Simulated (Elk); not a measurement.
## Density of states of La$_{3}$In

```xyz
4
Lattice="5.0854 0.0000 0.0000 0.0000 5.0854 0.0000 0.0000 0.0000 5.0854" Properties=species:S:1:pos:R:3 pbc="T T T"
La    0.0000    2.5427    2.5427
La    2.5427    0.0000    2.5427
La    2.5427    2.5427    0.0000
In    0.0000    0.0000    0.0000
```

The cell comes from COD entry 1538828, which wasn't checked; take it as a given geometry.

No spin–orbit coupling, which matters for the heavy atoms here.

All numbers below come from Elk 11.2.3 with local patches, DFT, PBE, all-electron APW+lo, Dirac cores, scalar-relativistic bands.

Settings: a Γ-centred 7×7×7 k mesh, Fermi–Dirac smearing of 0.0816 eV, R·Kmax = 8 on the mean sphere radius, lmax = 10, no spin polarisation; local orbitals for empty d or f shells were added to the species files; no run of a second program bears this one out, and levels, gaps and moments can depend on Elk's basis and start.

States per eV and cell, averaged over 0.6 eV, from -5.5 to 3.5 eV, with energies (bin centres) from the Fermi level; empty bins are left out. The partial columns, the largest 3 alone, are parts inside the muffin-tin spheres by angular momentum, or the part between the spheres (interstitial), summed over atoms of an element.

```json
{"E (eV)": "-5.3", "total": "0.98", "La f": "0.00", "interstitial": "0.49", "La d": "0.04"}
{"E (eV)": "-4.8", "total": "2.41", "La f": "0.01", "interstitial": "1.15", "La d": "0.09"}
{"E (eV)": "-4.2", "total": "0.02", "La f": "0.00", "interstitial": "0.01", "La d": "0.00"}
{"E (eV)": "-2.4", "total": "0.44", "La f": "0.00", "interstitial": "0.29", "La d": "0.08"}
{"E (eV)": "-1.9", "total": "2.53", "La f": "0.02", "interstitial": "1.63", "La d": "0.39"}
{"E (eV)": "-1.3", "total": "4.97", "La f": "0.09", "interstitial": "2.98", "La d": "1.14"}
{"E (eV)": "-0.7", "total": "5.91", "La f": "0.18", "interstitial": "3.30", "La d": "1.71"}
{"E (eV)": "-0.1", "total": "5.03", "La f": "0.32", "interstitial": "2.55", "La d": "1.75"}
{"E (eV)": "0.5", "total": "5.30", "La f": "0.83", "interstitial": "2.38", "La d": "1.73"}
{"E (eV)": "1.0", "total": "8.12", "La f": "2.91", "interstitial": "2.84", "La d": "1.96"}
{"E (eV)": "1.6", "total": "22.49", "La f": "18.13", "interstitial": "2.72", "La d": "1.33"}
{"E (eV)": "2.2", "total": "40.46", "La f": "36.60", "interstitial": "2.39", "La d": "1.16"}
{"E (eV)": "2.8", "total": "10.06", "La f": "7.27", "interstitial": "1.22", "La d": "1.32"}
{"E (eV)": "3.3", "total": "7.44", "La f": "1.74", "interstitial": "2.21", "La d": "3.06"}
```

Q: Which of the resolved shells contributes most within 0.3 eV of the Fermi level?

A: La d, with 35 % of all states there; La f follows with 8 %.

Q: Where is the centre of the filled La d states between -15 eV and the top of the filled states?

A: -0.97 eV from the Fermi level.

Timing: the Elk run behind this (4 atoms in its input) needed 2.9 min of wall time on one thread of Arm Neoverse V2. Launch command: `OMP_NUM_THREADS=1 elk`. The host was shared with other jobs, which can slow a run.
